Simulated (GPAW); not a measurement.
# Cs2SnBr6 (Fm-3m) in GPAW: settings compared

One crystal, Cs2SnBr6, is run at these levels: AM05, LDA; tasks: equation of state.

Program: GPAW 26.7.0. These are calculated values, not measurements. Logs are shortened: lines on timing, memory, paths and dates and some standing lists are left out, and cuts for length are marked. The log counts tension as positive stress, the text compression.

**1. Starting point**

The structure is cubic, space group Fm-3m (No. 225). The conventional cell has a = 10.986 Å, b = 10.986 Å, c = 10.986 Å, α = 90.00°, β = 90.00°, γ = 90.00°. Around Cs (site symmetry -43m) lie 12 Br at 3.89 Å. Sn (site symmetry m-3m) is surrounded by 6 Br at 2.63 Å. Around Br (site symmetry 4mm) lie 1 Sn at 2.63 Å.

The cell is a database's computed one.

**2. Equation of state, AM05**

The input, run.py:

```python
from ase.eos import EquationOfState
from ase.io import Trajectory, read
from ase.units import GPa
from gpaw import GPAW, PW, setup_paths

setup_paths.insert(0, '.')

atoms = read('Cs2SnBr6.xyz')

traj = Trajectory('eos.traj', 'w')
volumes, energies = [], []
for x in [0.94, 0.96, 0.98, 1.0, 1.02, 1.04, 1.06]:
    a = atoms.copy()
    a.set_cell(atoms.cell * x**(1 / 3), scale_atoms=True)
    calc = GPAW(mode=PW(600),
                xc='AM05',
                kpts={'size': (3, 3, 3), 'gamma': True},
                occupations={'name': 'fermi-dirac', 'width': 0.05},
                nbands=60,
                convergence={'density': 1e-05, 'energy': 1e-05},
                maxiter=150,
                txt=f'eos-{x:.2f}.txt')
    a.calc = calc
    energies.append(a.get_potential_energy(force_consistent=True))
    volumes.append(a.get_volume())
    p = -a.get_stress()[:3].mean() / GPa
    calc.write(f'eos-{x:.2f}.gpw')
    traj.write(a)
    print(f'{x:.2f} {volumes[-1]:10.4f} A^3 {energies[-1]:14.6f} eV {p:9.3f} GPa', flush=True)

v0, e0, B = EquationOfState(volumes, energies, eos='birchmurnaghan').fit()
print(f'V0 = {v0:.4f} A^3, E0 = {e0:.6f} eV, B0 = {B / GPa:.2f} GPa')
```

The input, Cs2SnBr6.xyz:

```xyz
9
Lattice="0.0000000000 5.4931416073 5.4931416073 5.4931416073 0.0000000000 5.4931416073 5.4931416073 5.4931416073 0.0000000000" Properties=species:S:1:pos:R:3 pbc="T T T"
Cs     2.7465708036      2.7465708036      2.7465708036
Cs     8.2397124110      8.2397124110      8.2397124110
Sn     0.0000000000      0.0000000000      0.0000000000
Br     5.4931416073      8.3566986393      5.4931416073
Br     8.3566986393      5.4931416073      5.4931416073
Br     5.4931416073      2.6295845753      5.4931416073
Br     2.6295845753      5.4931416073      5.4931416073
Br     5.4931416073      5.4931416073      8.3566986393
Br     5.4931416073      5.4931416073      2.6295845753
```

Potentials or basis: PAW data sets generated in the run's folder for this functional, pw.

Launch:

```
$ gpaw-setup -f AM05 Br Cs Sn
$ OMP_NUM_THREADS=1 python run.py
```

Output:

```text
__  _  _
 | _ |_)|_||  |
 |__||  | ||/\| - 26.7.0

Input parameters:
  mode=PW(ecut=600.0),
  convergence={'density': 1e-05, 'energy': 1e-05},
  kpts=MonkhorstPack(size=(3, 3, 3), gamma=True),
  maxiter=150,
  nbands=60,
  occupations=Occupations(name='fermi-dirac', width=0.05),
  xc=XC(name='AM05')

Diagonalizing LCAO Hamiltonian
Converting LCAO to pw mode

                                Cs
                       Br

                         Br

                 Br           Br
                      Br

                       Br

               Cs

       Sn

Atoms  # Å, Bohr magnetons
|   | symbol |        x |        y |        z |    initial magnetic moments |
|---|--------|----------|----------|----------|-----------------------------|
| 0 |     Cs | 2.690503 | 2.690503 | 2.690503 | ( 0.0000,  0.0000,  0.0000) |
| 1 |     Cs | 8.071508 | 8.071508 | 8.071508 | ( 0.0000,  0.0000,  0.0000) |
| 2 |     Sn | 0.000000 | 0.000000 | 0.000000 | ( 0.0000,  0.0000,  0.0000) |
| 3 |     Br | 5.381005 | 8.186106 | 5.381005 | ( 0.0000,  0.0000,  0.0000) |
| 4 |     Br | 8.186106 | 5.381005 | 5.381005 | ( 0.0000,  0.0000,  0.0000) |
| 5 |     Br | 5.381005 | 2.575905 | 5.381005 | ( 0.0000,  0.0000,  0.0000) |
| 6 |     Br | 2.575905 | 5.381005 | 5.381005 | ( 0.0000,  0.0000,  0.0000) |
| 7 |     Br | 5.381005 | 5.381005 | 8.186106 | ( 0.0000,  0.0000,  0.0000) |
| 8 |     Br | 5.381005 | 5.381005 | 2.575905 | ( 0.0000,  0.0000,  0.0000) |

Unit cell  # Å
| periodic |        x |        y |        z |  lengths |    angles |
|----------|----------|----------|----------|----------|-----------|
|      yes | 0.000000 | 5.381005 | 5.381005 | 7.609891 | 60.000000 |
|      yes | 5.381005 | 0.000000 | 5.381005 | 7.609891 | 60.000000 |
|      yes | 5.381005 | 5.381005 | 0.000000 | 7.609891 | 60.000000 |

Number of symmetries: 48
Symmetry operations  # r_c * U_cc + t_c -> r_c
|    | kind |            matrix            |
|----|------|------------------------------|
|  0 |  σ   |  1, 0, 0,  1, 0,-1,  1,-1, 0 |
|  1 |  C2  |  1, 0, 0,  1,-1, 0,  1, 0,-1 |
|  2 |  E   |  1, 0, 0,  0, 1, 0,  0, 0, 1 |
|  3 |  σ   |  1, 0, 0,  0, 0, 1,  0, 1, 0 |
|  4 |  C4  |  1, 0,-1,  1, 0, 0,  1,-1, 0 |
|  5 |  S6  |  1, 0,-1,  1,-1, 0,  1, 0, 0 |
|  6 |  σ   |  1, 0,-1,  0, 1,-1,  0, 0,-1 |
|  7 |  C3  |  1, 0,-1,  0, 0,-1,  0, 1,-1 |
|  8 |  S6  |  1,-1, 0,  1, 0, 0,  1, 0,-1 |
|  9 |  C4  |  1,-1, 0,  1, 0,-1,  1, 0, 0 |
| 10 |  C3  |  1,-1, 0,  0,-1, 1,  0,-1, 0 |
| 11 |  σ   |  1,-1, 0,  0,-1, 0,  0,-1, 1 |
| 12 |  σ   |  0, 1, 0,  1, 0, 0,  0, 0, 1 |
| 13 |  C4  |  0, 1, 0,  0, 1,-1, -1, 1, 0 |
| 14 |  C3  |  0, 1, 0,  0, 0, 1,  1, 0, 0 |
| 15 |  S6  |  0, 1, 0, -1, 1, 0,  0, 1,-1 |
| 16 |  C2  |  0, 1,-1,  1, 0,-1,  0, 0,-1 |
| 17 |  σ   |  0, 1,-1,  0, 1, 0, -1, 1, 0 |
| 18 |  S4  |  0, 1,-1,  0, 0,-1,  1, 0,-1 |
| 19 |  C4  |  0, 1,-1, -1, 1, 0,  0, 1, 0 |
| 20 |  C3  |  0, 0, 1,  1, 0, 0,  0, 1, 0 |
| 21 |  σ   |  0, 0, 1,  0, 1, 0,  1, 0, 0 |
| 22 |  S6  |  0, 0, 1,  0,-1, 1, -1, 0, 1 |
| 23 |  C4  |  0, 0, 1, -1, 0, 1,  0,-1, 1 |
| 24 |  S4  |  0, 0,-1,  1, 0,-1,  0, 1,-1 |
| 25 |  C3  |  0, 0,-1,  0, 1,-1,  1, 0,-1 |
| 26 |  C2  |  0, 0,-1,  0,-1, 0, -1, 0, 0 |
| 27 |  S6  |  0, 0,-1, -1, 0, 0,  0,-1, 0 |
| 28 |  S4  |  0,-1, 1,  1,-1, 0,  0,-1, 0 |
| 29 |  C4  |  0,-1, 1,  0, 0, 1, -1, 0, 1 |
| 30 |  C2  |  0,-1, 1,  0,-1, 0,  1,-1, 0 |
| 31 |  σ   |  0,-1, 1, -1, 0, 1,  0, 0, 1 |
| 32 |  C3  |  0,-1, 0,  1,-1, 0,  0,-1, 1 |
| 33 |  S6  |  0,-1, 0,  0, 0,-1, -1, 0, 0 |
| 34 |  S4  |  0,-1, 0,  0,-1, 1,  1,-1, 0 |
| 35 |  C2  |  0,-1, 0, -1, 0, 0,  0, 0,-1 |
| 36 |  C2  | -1, 1, 0,  0, 1, 0,  0, 1,-1 |
| 37 |  S6  | -1, 1, 0,  0, 1,-1,  0, 1, 0 |
| 38 |  S4  | -1, 1, 0, -1, 0, 1, -1, 0, 0 |
| 39 |  C3  | -1, 1, 0, -1, 0, 0, -1, 0, 1 |
| 40 |  S6  | -1, 0, 1,  0, 0, 1,  0,-1, 1 |
| 41 |  C2  | -1, 0, 1,  0,-1, 1,  0, 0, 1 |
| 42 |  C3  | -1, 0, 1, -1, 1, 0, -1, 0, 0 |
| 43 |  S4  | -1, 0, 1, -1, 0, 0, -1, 1, 0 |
| 44 |  C2  | -1, 0, 0,  0, 0,-1,  0,-1, 0 |
| 45 |  i   | -1, 0, 0,  0,-1, 0,  0, 0,-1 |
| 46 |  σ   | -1, 0, 0, -1, 1, 0, -1, 0, 1 |
| 47 |  C2  | -1, 0, 0, -1, 0, 1, -1, 1, 0 |

BZ-sampling:
  Number of BZ points: 27
  Number of IBZ points: 4

  Monkhorst-Pack size: [3, 3, 3]
  Monkhorst-Pack shift: [0, 0, 0]

K-points  # in reciprocal-cell coordinates
|   |                                coordinates |     weight |
|---|--------------------------------------------|------------|
| 0 | (  0.00000000,   0.00000000,   0.00000000) | 0.03703704 |
| 1 | (  0.33333333,   0.33333333,  -0.33333333) | 0.44444444 |
| 2 | (  0.33333333,   0.33333333,   0.00000000) | 0.22222222 |
| 3 | (  0.33333333,   0.33333333,   0.33333333) | 0.29629630 |

Plane wave coefficients: 10417
Cutoff: 600.0 eV

Spin-components: 1 (collinear spins)
Bands:           60
Projectors:      46
Spin-degeneracy: 2
Datatype:        complex128

Parallelization:
  kpt:    1
  domain: 1
  band:   1

Density:
  Valence electrons: 74.0
  Components: 1
  Grid points: [45 45 45]
  Charge: 0.0  # |e|

Potential:
  Grid points: [45 45 45]

species:
  Cs:
    name:    Caesium
    Z:       55.0
    valence: 9
    core:    46
    charge:  0.0  # [|e|]
    compensation charges:
      type: gauss
      rc: 0.33  # [Å]
      lmax: 2
    cutoffs:
      filter: 2.06  # [Å]
      core: 2.51  # [Å]
    projectors
    | kind |    occ | energy [eV] | rcut [Å] |
    |------|--------|-------------|----------|
    |   5s |  2.000 |     -26.757 |    1.164 |
    |   6s |  1.000 |      -2.039 |    1.164 |
    |   5p |  6.000 |     -13.535 |    1.058 |
    |    p |        |      13.676 |    1.058 |
    |    d |        |       0.000 |    1.058 |

    Using partial waves for Cs as LCAO basis

  Sn:
    name:    Tin
    Z:       50.0
    valence: 14
    core:    36
    charge:  0.0  # [|e|]
    compensation charges:
      type: gauss
      rc: 0.38  # [Å]
      lmax: 2
    cutoffs:
      filter: 2.23  # [Å]
      core: 2.35  # [Å]
    projectors
    | kind |    occ | energy [eV] | rcut [Å] |
    |------|--------|-------------|----------|
    |   5s |  2.000 |     -10.541 |    1.201 |
    |   5p |  2.000 |      -3.657 |    1.270 |
    |   4d | 10.000 |     -25.801 |    1.185 |
    |    s |        |      16.670 |    1.201 |
    |    p |        |      23.554 |    1.270 |
    |    d |        |       1.410 |    1.185 |

    Using partial waves for Sn as LCAO basis

  Br:
    name:    Bromine
    Z:       35.0
    valence: 7
    core:    28
    charge:  0.0  # [|e|]
    compensation charges:
      type: gauss
      rc: 0.35  # [Å]
      lmax: 2
    cutoffs:
      filter: 1.98  # [Å]
      core: 2.38  # [Å]
    projectors
    | kind |    occ | energy [eV] | rcut [Å] |
    |------|--------|-------------|----------|
    |   4s |  2.000 |     -20.079 |    1.111 |
    |   4p |  5.000 |      -7.824 |    1.111 |
    |    s |        |       7.133 |    1.111 |
    |    p |        |      19.388 |    1.111 |
    |    d |        |       0.000 |    1.111 |

    Using partial waves for Br as LCAO basis

Reference energy: -1016057.467771  # eV

eigensolver:
  PPCG
  Converge bands: occupied
  niter=2

density mixing:
  MSR1-Mixer
  Pratt-step length: 0.05
  Maximum mixing coefficient: 0.75
  Old densities: 10
  SVD Regularization: 0.005
  Good broyden scale: 1.0
  Trust region scale: 1.0
  Backstep threshold: 4.0
  History deletion threshold: 6.0
  Fourier metric: weight=20.0, sigma=0.015

occupation numbers:
  Fermi-Dirac:
    width: 0.0500  # eV

poisson solver:
  ecut: 4800.0  # eV

xc functional:
  name: AM05 with 2 nearest neighbor stencil

convergence criteria:
- Maximum integral of absolute [dens]ity change: 1e-05 electrons / valence electron
- Maximum [total energy] change in last 3 cyles: 1e-05 eV / valence electron
- Maximum integral of absolute [eigenst]ate change: 4e-08 eV^2 / valence electron
maximum number of iterations: 150

SCF iterations
|iter     | |      energy | eigst |  dens |
|---------|-|-------------|-------|-------|
|iter:   1| |  -27.229522 | +0.15 |       |
|iter:   2| |  -27.231227 | -1.78 | -1.32 |
|iter:   3| |  -26.817284 | -2.26 | -1.36 |
|iter:   4| |  -26.680955 | -2.51 | -1.64 |
|iter:   5| |  -26.657790 | -3.21 | -1.99 |
|iter:   6| |  -26.657881 | -4.65 | -2.66 |
|iter:   7| |  -26.657962c| -5.20 | -3.15 |
|iter:   8| |  -26.657977c| -6.64 | -3.78 |
|iter:   9| |  -26.657978c| -7.84c| -4.48 |
|iter:  10| |  -26.657978c| -7.76c| -5.05c|

Converged in 10 steps
Energy contributions relative to reference atoms: (reference = -1016057.467771)

Energy contributions:
  Kinetic:          59.367693
  Coulomb:         -54.029923
  Zero:             -0.260077
  External:          0.000000
  Xc:              -31.735671
  Entropy:          -0.000000
  Spinorbit:         0.000000
  ----------------------------
  Free energy:     -26.657978
  Extrapolated:    -26.657978

dipole moment: (-35.748671, -35.748671, -35.748671)  # |e|*Ang

Fermi level: 2.739
Eigenvalues  # (at kpt = [0.000, 0.000, 0.000])
| band index |      eig [eV] | occ [0-2] |
|------------|---------------|-----------|
|          0 |       -18.992 |     2.000 |
|        ... |               |           |
|         29 |         1.208 |     2.000 |
|         30 |         1.208 |     2.000 |
|         31 |         1.445 |     2.000 |
|         32 |         1.445 |     2.000 |
|         33 |         1.445 |     2.000 |
|         34 |         1.870 |     2.000 |
[... 8 lines left out ...]
|         43 |         7.496 |     0.000 |
|         44 |         8.394 |     0.000 |
|        ... |               |           |
|         59 |        12.620 |     0.000 |

Gap: 1.635 eV
Transition (v -> c):
  (s=0, k=0, n=36, [0.00, 0.00, 0.00]) -> (s=0, k=0, n=37, [0.00, 0.00, 0.00])
No difference between direct/indirect transitions

Stress tensor  # eV/Ang^3
|         x |         y |         z |
|-----------|-----------|-----------|
| -0.012442 | -0.000000 | -0.000000 |
| -0.000000 | -0.012442 |  0.000000 |
| -0.000000 |  0.000000 | -0.012442 |

# Writing to eos-0.94.gpw (mode='')
```

Wall time 7.6 min (1 thread of Arm Neoverse V2, shared host); peak memory 0.56 GiB.

What came out:

```
Equilibrium volume                        : 37.19 Å³/atom
Bulk modulus at fixed shape and positions : 23 GPa
Pressure derivative of the bulk modulus   : 5.2
```

Energy against volume, from the lowest point:
| volume (Å³/atom) | energy (meV/atom) |
| --- | --- |
| 34.624 | 14.71 |
| 35.361 | 7.03 |
| 36.097 | 2.24 |
| 36.834 | 0.00 |
| 37.571 | 0.02 |
| 38.307 | 2.04 |
| 39.044 | 5.82 |

Caveat: the cell was scaled at fixed shape and fractional positions, which overstates the stiffness of a crystal with free parameters, most of all of layers and chains. Spin-orbit coupling is left out, which matters for the levels of Cs.

**3. Equation of state, LDA**

Changes to run.py since step 2:

```diff
@@ -3,7 +3,5 @@
 from ase.units import GPa
-from gpaw import GPAW, PW, setup_paths
+from gpaw import GPAW, PW
 
-setup_paths.insert(0, '.')
-
-atoms = read('Cs2SnBr6.xyz')
+atoms = read('POSCAR')
 
@@ -15,3 +13,3 @@
     calc = GPAW(mode=PW(600),
-                xc='AM05',
+                xc='LDA',
                 kpts={'size': (3, 3, 3), 'gamma': True},
```

The input, POSCAR:

```
Cs2SnBr6
1.0
    0.0000000000      5.4931416073      5.4931416073
    5.4931416073      0.0000000000      5.4931416073
    5.4931416073      5.4931416073      0.0000000000
Cs Sn Br
2 1 6
Direct
    0.2500000000      0.2500000000      0.2500000000
    0.7500000000      0.7500000000      0.7500000000
    0.0000000000      0.0000000000      0.0000000000
    0.7606483900      0.2393516100      0.7606483900
    0.2393516100      0.7606483900      0.7606483900
    0.2393516100      0.7606483900      0.2393516100
    0.7606483900      0.2393516100      0.2393516100
    0.7606483900      0.7606483900      0.2393516100
    0.2393516100      0.2393516100      0.7606483900
```

Potentials or basis: the program's PAW data sets (release 1.2.1) made for this functional, pw.

Launch:

```
$ OMP_NUM_THREADS=1 python run.py
```

It took 6.4 min on 1 thread of Arm Neoverse V2, shared host; peak memory 0.77 GiB.

It converged, with:

| Quantity | Value |
| --- | --- |
| Equilibrium volume | 34.39 Å³/atom (rough: see the caveat) |
| Bulk modulus at fixed shape and positions | 31 GPa (rough) |

Energy against volume, from the lowest point:
```csv
volume (Å³/atom),energy (meV/atom)
34.624,0.00
35.361,2.38
36.097,7.35
36.834,14.60
37.571,23.84
38.307,34.81
39.044,47.29
```

Caveat: the minimum lies near or beyond the end of the volumes run; the cell was scaled at fixed shape and fractional positions, which overstates the stiffness of a crystal with free parameters, most of all of layers and chains.
